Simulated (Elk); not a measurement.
**Momentum density of KI (Fm-3m)**

```
CELL_PARAMETERS angstrom
0.00000 3.53277 3.53277
3.53277 0.00000 3.53277
3.53277 3.53277 0.00000
ATOMIC_POSITIONS crystal
K 0.00000 0.00000 0.00000
I 0.50000 0.50000 0.50000
```

Computed, not measured; unless marked otherwise by LDA, all-electron APW+lo in Elk 11.2.3 with local patches, scalar-relativistic. k mesh 8×8×8, Fermi-Dirac smearing of 0.027 eV, RKmax 7.5. Cell and positions are as listed in the database, not relaxed.

The momentum density of the 26 electrons in bands (cores left out) is summed up to 8 bohr⁻¹ and integrated over planes: J(p) = ∬ ρ(p) d²p⊥, in electrons a cell per bohr⁻¹, impulse approximation, no correlation correction.

Problem. What are the directional profiles (Cartesian directions)?

Solution. 

| p (bohr⁻¹) | J[100] | J[110] | J[111] |
| --- | --- | --- | --- |
| 0.00 | 10.486 | 10.463 | 10.478 |
| 0.25 | 10.014 | 10.027 | 10.035 |
| 0.50 | 8.178 | 8.320 | 8.312 |
| 0.75 | 6.037 | 5.893 | 5.870 |
| 1.00 | 4.138 | 4.056 | 4.084 |
| 1.25 | 2.958 | 3.041 | 3.039 |
| 1.50 | 2.381 | 2.394 | 2.395 |
| 1.75 | 1.979 | 1.968 | 1.969 |
| 2.00 | 1.648 | 1.651 | 1.650 |
| 2.25 | 1.399 | 1.384 | 1.386 |
| 2.50 | 1.157 | 1.158 | 1.157 |
| 2.75 | 0.951 | 0.955 | 0.955 |
| 3.00 | 0.779 | 0.778 | 0.780 |
| 3.25 | 0.632 | 0.631 | 0.629 |
| 3.50 | 0.500 | 0.500 | 0.501 |
| 3.75 | 0.394 | 0.392 | 0.393 |
| 4.00 | 0.305 | 0.305 | 0.304 |

Problem. How many electrons have |p| along the first direction under 4 bohr⁻¹, and how large is the anisotropy?

Solution. Twice the area under J[100] is 24.27 (the cutoff trims the planes, and the coarse grid in p adds an error of a per cent or so) of 26; the rest lies at higher momentum, in the tails that orthogonality to the cores and any tightly bound shells give, or beyond the cutoff. Against J[100], the largest difference is J[111] − J[100] near p = 0.75, -0.167, or -1.6 % of J(0).

Limits of these numbers: this read-out of Elk was held against a second program or published values on a few crystals only; momentum cutoff trims the tails of tight shells.

Time and hardware: the Elk run behind this (2 atoms in its input, one SCF iteration) took 2.3 min of wall time on one thread of Arm Neoverse V2. The command was `OMP_NUM_THREADS=1 elk`. The host was shared with other jobs.
